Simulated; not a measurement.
## Deforming NaIn

```yaml
crystal:
  lattice:
    - [0.00000, 3.66600, 3.66600]
    - [3.66600, 0.00000, 3.66600]
    - [3.66600, 3.66600, 0.00000]
  atoms:
    - { symbol: Na, position: [0.00000, 0.00000, 0.00000] }
    - { symbol: Na, position: [0.25000, 0.25000, 0.25000] }
    - { symbol: In, position: [0.50000, 0.50000, 0.50000] }
    - { symbol: In, position: [0.75000, 0.75000, 0.75000] }
```

Atom numbers follow the list: Na1, Na2, In3, In4.

The cell is COD entry 1538895, as deposited and not checked against the literature; nothing was relaxed.

No spin–orbit coupling, which matters for the heavy atoms here.

The calculation used DFT, PBEsol, PAW with the program's default frozen-core files, scalar-relativistic.

Settings: a Γ-centred 9×9×9 k mesh, Fermi–Dirac smearing of 0.08 eV, cutoff 420 eV, no spin polarisation; the PAW files were made with PBE, and the program remakes their frozen cores for this functional.

The unchanged cell is at -0.18 GPa.

In a metal, stresses and small energies carry noise from the k mesh.

x, y and z are the Cartesian axes of the cell as listed; fractional coordinates follow a strain, and an engineering shear is twice the off-diagonal strain component.

Question: One change gave: energy change +0.5 meV/atom; stress change (xx, yy, zz, yz, xz, xy) 0.01, 0.01, 0.01, -0.22, -0.22, -0.22 GPa, compression positive; change of the force on In4 (0.015, 0.015, 0.015) eV/Å. Which change was it?
A. equal xy, yz and zx engineering shear strains of -1 %
B. equal xy, yz and zx engineering shear strains of -2 %
C. equal xy, yz and zx engineering shear strains of +1 %
D. equal xy, yz and zx engineering shear strains of +2 %

Answer: C. For equal xy, yz and zx engineering shear strains of -2 %: energy change +2.2 meV/atom; stress change (xx, yy, zz, yz, xz, xy) 0.05, 0.05, 0.05, 0.49, 0.49, 0.49 GPa, compression positive; change of the force on In3 (0.027, 0.027, 0.027) eV/Å. For equal xy, yz and zx engineering shear strains of -1 %: energy change +0.5 meV/atom; stress change (xx, yy, zz, yz, xz, xy) 0.01, 0.01, 0.01, 0.23, 0.23, 0.23 GPa, compression positive; change of the force on In3 (0.014, 0.014, 0.014) eV/Å. For equal xy, yz and zx engineering shear strains of +2 %: energy change +2.0 meV/atom; stress change (xx, yy, zz, yz, xz, xy) 0.04, 0.04, 0.04, -0.44, -0.44, -0.44 GPa, compression positive; change of the force on In4 (0.032, 0.032, 0.032) eV/Å.

Run times: 5 timed runs behind this (inputs of 4 atoms) needed 15 to 36 s of wall time each (median 22 s), on one thread of Arm Neoverse V1. Launch command: `dft run input.yaml --threads 1 --pin off --max-ram 4096MiB --backend cpu --events-out ev --progress --plain --runs-dir out`. The hosts were shared with other jobs. The program was a development build.
